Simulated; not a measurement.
# Ni3Sn2S2: structure and electronic properties

The task, for Ni3Sn2S2: relax cell and atoms.

Program: an electronic-structure code. Level of theory: DFT PBE, scalar-relativistic, plane waves, PAW. These are calculated values, not measurements.

**Experimental background.**

“Electron and phonon transport in shandite-structured Ni3Sn2S2”, 2016, arxiv:1609.08085 reports, for a powder of Ni3Sn2S2 at 293 K: lattice constant a 5.46771 ± 0.00007 Å; lattice constant c 13.1922 ± 0.0002 Å.

How close the calculation comes is told below.

## (1) The structure to begin with

The structure is trigonal, space group R-3m (No. 166). The conventional cell has a = 5.459 Å, b = 5.459 Å, c = 13.169 Å, α = 90.00°, β = 90.00°, γ = 120.00°. Ni (site symmetry 2/m) has 2 S at 2.22 Å as nearest neighbours. Around Sn (site symmetry -3m) lie 6 Ni at 2.70 Å. Around Sn (site symmetry -3m) lie 6 Ni at 2.73 Å and 2 S at 2.83 Å. Around S (site symmetry 3m) lie 3 Ni at 2.22 Å and 1 Sn at 2.83 Å.

Structure file:

```cif
data_structure
_symmetry_space_group_name_H-M 'P 1'
_symmetry_Int_Tables_number 1
_cell_length_a 5.4040
_cell_length_b 5.4040
_cell_length_c 5.4040
_cell_angle_alpha 60.680
_cell_angle_beta 60.680
_cell_angle_gamma 60.680
_cell_volume 113.30
loop_
_atom_site_label
_atom_site_type_symbol
_atom_site_fract_x
_atom_site_fract_y
_atom_site_fract_z
_atom_site_occupancy
Ni1 Ni 0.00000 0.50000 0.50000 1
Ni2 Ni 0.50000 0.00000 0.50000 1
Ni3 Ni 0.50000 0.50000 0.00000 1
Sn1 Sn 0.50000 0.50000 0.50000 1
Sn2 Sn 0.00000 0.00000 0.00000 1
S1 S 0.21500 0.21500 0.21500 1
S2 S 0.78500 0.78500 0.78500 1
```

The structure comes from the Crystallography Open Database.

## (2) A first look at the start

The input, input.yaml:

```yaml
crystal:
  lattice:
    - [2.72972395, 1.5760068573, 4.3895359142]
    - [-2.72972395, 1.5760068573, 4.3895359142]
    - [0.0, -3.1520137147, 4.3895359142]
  atoms:
    - { symbol: Ni, position: [0.0, 0.5, 0.5] }
    - { symbol: Ni, position: [0.5, 0.0, 0.5] }
    - { symbol: Ni, position: [0.5, 0.5, 0.0] }
    - { symbol: Sn, position: [0.5, 0.5, 0.5] }
    - { symbol: Sn, position: [0.0, 0.0, 0.0] }
    - { symbol: S, position: [0.215, 0.215, 0.215] }
    - { symbol: S, position: [0.785, 0.785, 0.785] }
basis:
  ecutwfc: 420
kpoints:
  mp_grid: { grid: [6, 6, 6] }
hamiltonian:
  xc: pbe
scf:
  occupations: { method: gaussian, width: 0.1 }
output:
  forces: true
  stress: true
  eigenvalues: true
```

The run is started by

```
dft run input.yaml --threads 2 --pin off --max-ram 5120MiB --backend cpu --events-out ev --progress --plain --runs-dir out
```

Output, shortened:

```text
Warning: RAYON_NUM_THREADS=2 ignored (pool sized by the plan → 2); use --threads N
[...]
Pseudopotentials: kind: paw
Pseudopotential: Ni, paw, valence charge 18, recommended cutoff 420 eV (normal), Ni.paw
Pseudopotential: Sn, paw, valence charge 14, recommended cutoff 420 eV (normal), Sn.paw
Pseudopotential: S, paw, valence charge 6, recommended cutoff 420 eV (normal), S.paw
Functional definition: PBE
[...]
Crystal: 7 atoms, lattice volume = 113.304 Å³
Basis set: ecut = 420 eV, 2193 PW (Γ), exchange–correlation on 80×80×80 points (8 copies of the dense FFT grid, shifted against one another)
Bands: 57, of which v1, the nominal top of the filled ones, is band 47 counted from 1 (46 counted from 0)
Symmetry: 12 space group operations
[...]
Free energy (F): -31374.292415 eV
[...]
E sigma→0 (E₀):  -31374.284081 eV
Entropy (-TS):   -0.016669 eV (-2.381 meV/atom)
Fermi energy:    13.281967 eV
[...]
--- Forces (eV/Å), atoms counted from 1 ---
  atom   1  Ni     0.00000000     0.00000000     0.00000000
  atom   2  Ni    -0.00000000    -0.00000000    -0.00000000
  atom   3  Ni     0.00000000    -0.00000000     0.00000000
  atom   4  Sn     0.00000000     0.00000000     0.00000000
  atom   5  Sn    -0.00000000     0.00000000     0.00000000
  atom   6  S     -0.00000000    -0.00000000     0.74908774
  atom   7  S      0.00000000     0.00000000    -0.74908774
[...]
--- Stress (GPa, compression-positive) ---
        1.519141      -0.000000      -0.000000
       -0.000000       1.519141       0.000000
       -0.000000       0.000000       1.049941
  P = ⅓ Tr σ = 1.3627 GPa (13.627 kbar)
--- Band table (eV; the first three rows and the last of 32) ---
[...]
```

Run time: 19 s. Hardware: 2 threads of Intel Xeon at 2.50GHz (Skylake/Cascade Lake), shared host; peak memory 0.54 GiB.

From the probe: pressure 1.4 GPa, largest force 0.75 eV/Å, gap on this mesh none (metal). With stress or forces this large, a rough relaxation on a coarse mesh goes ahead of the careful one.

(Continued in part 2 of 3.)
